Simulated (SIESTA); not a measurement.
The system is CdAs2.

```
CELL_PARAMETERS angstrom
-4.01906 4.01906 2.36282
4.01906 -4.01906 2.36282
4.01906 4.01906 -2.36282
ATOMIC_POSITIONS crystal
Cd 0.00000 0.00000 0.00000
Cd 0.75000 0.25000 0.50000
As 0.43671 0.62500 0.31171
As 0.87500 0.68671 0.31171
As 0.31329 0.12500 0.68829
As 0.37500 0.56329 0.68829
```

The cell is a database's computed one.

Program: SIESTA 5.4.2. Alike in all runs: no spin polarisation; cell as given; k mesh 7 × 7 × 7; smearing fermi-dirac 0.05 eV; grid cutoff 800 Ry; energy shift 0.003 Ry.

Task: Order these runs on this cell by their pressure, lowest first.
A. level PBEsol; potentials or basis PseudoDojo 0.4 standard (PBEsol files), DZP (energy shift 0.003 Ry; two zetas on semicore shells)
B. level PBE; potentials or basis PseudoDojo 0.4 standard (PBE files), DZP (energy shift 0.003 Ry; two zetas on semicore shells)
C. level LDA; potentials or basis PseudoDojo 0.4 standard (LDA files), DZP (energy shift 0.003 Ry; two zetas on semicore shells)

Result: C (-1.9 GPa), A (-0.1 GPa), B (2.9 GPa).

Caveats: the basis of atomic orbitals isn't converged, which shifts pressures, moduli and gaps.

Wall-clock times with 6 atoms in the input: PBEsol band structure, 2.5 min; LDA band structure, 2.6 min; PBE single point, 3.1 min. They ran on one thread of Arm Neoverse V2. Launch command of the longest: `siesta CdAs2.fdf > CdAs2.out 2>&1`. Each time covers all that its run computed. The hosts were shared with other jobs.
